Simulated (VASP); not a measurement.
A run of VASP 6.6.1 is set up as follows.

The input INCAR:

```
ALGO = Normal ; EDIFF = 1E-7
EDIFFG = -0.005 ; ENCUT = 600
GGA = PS ; IBRION = 2
ISIF = 3 ; ISMEAR = 0
LASPH = True ; LCHARG = False
LREAL = False ; LWAVE = False
NELM = 80 ; NSW = 90
PREC = Accurate ; SIGMA = 0.02
```

The input KPOINTS:

```
k-points
0
Gamma
  9 9 9
```

POSCAR

```
AlH3
1.0
    2.2037023700      1.2723081500      3.9035311400
   -2.2037023700      1.2723081500      3.9035311400
    0.0000000000     -2.5446163100      3.9035311400
Al H
2 6
Direct
    0.5000000000      0.5000000000      0.5000000000
    0.0000000000      0.0000000000      0.0000000000
    0.3826197700      0.7500000000      0.1173802300
    0.7500000000      0.1173802300      0.3826197700
    0.8826197700      0.6173802300      0.2500000000
    0.2500000000      0.8826197700      0.6173802300
    0.6173802300      0.2500000000      0.8826197700
    0.1173802300      0.3826197700      0.7500000000
```

Potentials or basis: VASP PAW PBE potentials, release 64 (Al, H).

Run with:

```console
$ cat potpaw_PBE.64/Al/POTCAR potpaw_PBE.64/H/POTCAR > POTCAR
$ mpirun -np 1 vasp_std > vasp.out
```

Estimate the relaxed volume.

8.01 Å³/atom.

Predict the space group after relaxing (to 0.05 Å).

R-3c (No. 167).

What does it give for the relaxed cell?

a = 4.656 Å, b = 4.656 Å, c = 4.656 Å, α = 55.57°, β = 55.57°, γ = 55.57°.

Predict the band gap on the k mesh.

2.39 eV, indirect (least direct gap 2.52 eV).

The path:
```tsv
step	energy change (eV)	largest force (eV/Å)	pressure (GPa)	volume (Å³)
1	0.0000	0.1247	1.45	65.67
2	-0.0079	0.0848	0.40	66.38
3	-0.0098	0.0534	-0.41	66.95
4	-0.0114	0.0510	-0.39	66.81
5	-0.0156	0.0434	-0.33	66.38
6	-0.0221	0.0262	-0.21	65.54
7	-0.0256	0.0170	0.04	63.88
8	-0.0260	0.0040	-0.03	64.32
9	-0.0280	0.0051	0.14	63.94
10	-0.0280	0.0047	0.13	63.96
11	-0.0278	0.0100	-0.28	64.24
12	-0.0280	0.0002	0.00	64.04
```

Caveat: the PAW data sets were made with another functional, which shifts forces and pressure a little; an odd mesh through Γ misses points on the zone boundary, where band edges often lie.

The PBEsol cell relaxation behind this (8 atoms in its input) took 5.3 min of wall time on one MPI rank of Intel Xeon 6975P-C (Granite Rapids). The host was shared, so the time is rough.
